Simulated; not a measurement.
Re2C: single point with PBEsol

Re2C:

```
CELL_PARAMETERS angstrom
2.85577 0.00000 0.00000
-1.42789 2.47317 0.00000
0.00000 0.00000 9.86286
ATOMIC_POSITIONS crystal
Re 0.33465 0.68127 0.89392
Re 0.65119 0.31074 0.38831
Re 0.66456 0.32123 0.11125
Re 0.33004 0.66849 0.60803
C 0.65738 0.32748 0.75278
C 0.33200 0.64426 0.25346
```

The cell is a database's computed one.

The cell isn't the ideal one: atoms moved at random, drawn with an rms of 0.05 Å.

```json
{
  "Program": "unnamed code",
  "Task": "single point",
  "Functional": "PBEsol",
  "Potentials or basis": "built-in PAW",
  "Cutoff": "420 eV (not typed: the program's choice for these potentials)",
  "k mesh": "11 × 11 × 3",
  "Occupations": "fermi-dirac, width 0.05 eV",
  "Spin": "no spin polarisation"
}
```

```yaml
Pressure: -6.8 GPa
Largest_force: 1.597 eV/Å
Band_gap_on_the_k_mesh: none (metal or under the smearing width)
```

Forces on the atoms (eV/Å):
```
Re   0.144 -0.798 -0.140
Re   0.380  0.388  1.501
Re  -0.055  0.222 -0.695
Re  -0.060 -0.447  0.317
C    0.039  0.521 -0.376
C   -0.448  0.115 -0.606
```

Stress tensor (GPa, compression positive):
```
-8.20 -0.37  0.24
-0.37 -6.71 -0.11
 0.24 -0.11 -5.54
```

Levels at points of the mesh, in eV from the Fermi level:
```tsv
k point	band 32	band 33	band 34	band 35	band 36	band 37
(0.00, 0.00, 0.00)	-1.97	-1.91	-1.84	0.13	0.28	0.29
```

Run time: 15 s on 2 threads of Intel(R) Xeon(R) Platinum 8375C CPU @ 2.90GHz (Ice Lake) (shared host), peak memory 0.66 GiB.

Caveat: the PAW data sets come from PBE, with cores solved anew for the run's functional, which leaves a small shift of forces and pressure. Spin-orbit coupling is left out, which matters for the levels of Re.
